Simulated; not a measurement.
## Clamped-ion strain scan in ZrS$_{2}$

Theory: DFT PBEsol+D3(BJ), scalar-relativistic, plane waves, PAW. Settings: plane waves to 420 eV, k-mesh 12×12×6 (Γ-centred), Gaussian smearing 0.03 eV. No spin polarisation. Energies are free energies at this smearing, counted from the undisturbed cell; pressure is positive in compression.

Zero of the scan (relaxed at this level):

```
Zr S
1.0
     3.57836    0.00000    0.00000
    -1.78918    3.09895    0.00000
     0.00000    0.00000    5.53623
Zr S
1 2
Cartesian
  0.0000 0.0000 0.0000
  0.0000 2.0660 1.4665
  1.7892 1.0330 4.0698
```

The cell is strained by ε times the Voigt pattern (1, 0, 0, 0, 0, 0) (xx, yy, zz, yz, xz, xy; engineering shear) with fractional coordinates fixed.

| ε | ΔE (meV/atom) |
| --- | --- |
| -0.1000 | 158.4 |
| -0.0750 | 84.8 |
| -0.0500 | 35.7 |
| -0.0250 | 8.4 |
| 0.0000 | 0.0 |
| 0.0250 | 7.6 |
| 0.0500 | 28.8 |
| 0.0750 | 61.4 |
| 0.0875 | 81.4 |
| 0.1000 | 103.5 |

Q: Predict the stress summed along the pattern (GPa, tension positive) at each point.

A:
| ε | stress summed along the pattern (GPa, tension positive) |
| --- | --- |
| -0.1000 | -27.14 |
| -0.0750 | -19.13 |
| -0.0500 | -11.82 |
| -0.0250 | -5.43 |
| 0.0000 | 0.01 |
| 0.0250 | 4.63 |
| 0.0500 | 8.52 |
| 0.0750 | 11.79 |
| 0.0875 | 13.22 |
| 0.1000 | 14.52 |

Cost: 10 runs of about 2.5 core-minutes in all, on Arm Neoverse V1 (shared hosts).